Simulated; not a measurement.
CuPt under changes of volume

One of the cells (13.644 Å³/atom); the others are scaled copies at fixed shape and fractional positions:

```xyz
2
Lattice="1.3623 0.7865 4.2445 -1.3623 0.7865 4.2445 0.0000 -1.5730 4.2445" Properties=species:S:1:pos:R:3 pbc="T T T"
Pt    0.0000    0.0000    6.3667
Cu    0.0000    0.0000    0.0000
```

The cell comes from a database or a generator and needn't be the stable form of this composition.

```yaml
Program: an electronic-structure code
Functional: r2SCAN
Potentials_or_basis: built-in PAW
Cutoff: "500 eV (not typed: the program's choice for these potentials)"
k_mesh: 11 × 11 × 11
Occupations: fermi-dirac, width 0.05 eV
Spin: no spin polarisation
```

```csv
volume (Å³/atom),energy over the lowest point (meV/atom),pressure (GPa)
12.825,?,?
13.098,14.65,9.4
13.371,3.16,4.2
13.644,0.00,-0.4
13.916,4.19,-4.4
14.189,14.86,-8.0
14.462,31.24,-11.1
```

**Question.** What does the run at 12.825 Å³/atom give?

**Answer.** Energy over the lowest point 35.56 meV/atom; pressure 15.3 GPa.

Worked out: A Birch-Murnaghan fit of order 3 (a polynomial in V^(-2/3)) to the other rows has its minimum at 13.62 Å³/atom with B0 = V·E''(V) = 218 GPa and B' = 5.3 at fixed shape and positions, which overstates the stiffness. It gives 35.62 meV/atom at 12.825 Å³/atom, against the run's 35.56, and -dE/dV = 15.3 GPa, against 15.3.

Energies are extrapolated to zero smearing.

Caveats: the PAW data sets come from PBE, with cores solved anew for the run's functional, which leaves a small shift of forces and pressure.

Timing: 7 timed runs behind this (r2SCAN single point; inputs of 2 atoms) needed 5.4 to 5.8 s of wall time each (median 5.7 s), on 2 threads of Arm Neoverse V2. Launch command: `dft run input.yaml --threads 2 --pin off --max-ram 5632MiB --backend cpu --events-out ev --progress --plain --runs-dir out`. The hosts were shared, so the times are rough. The program was a development build.
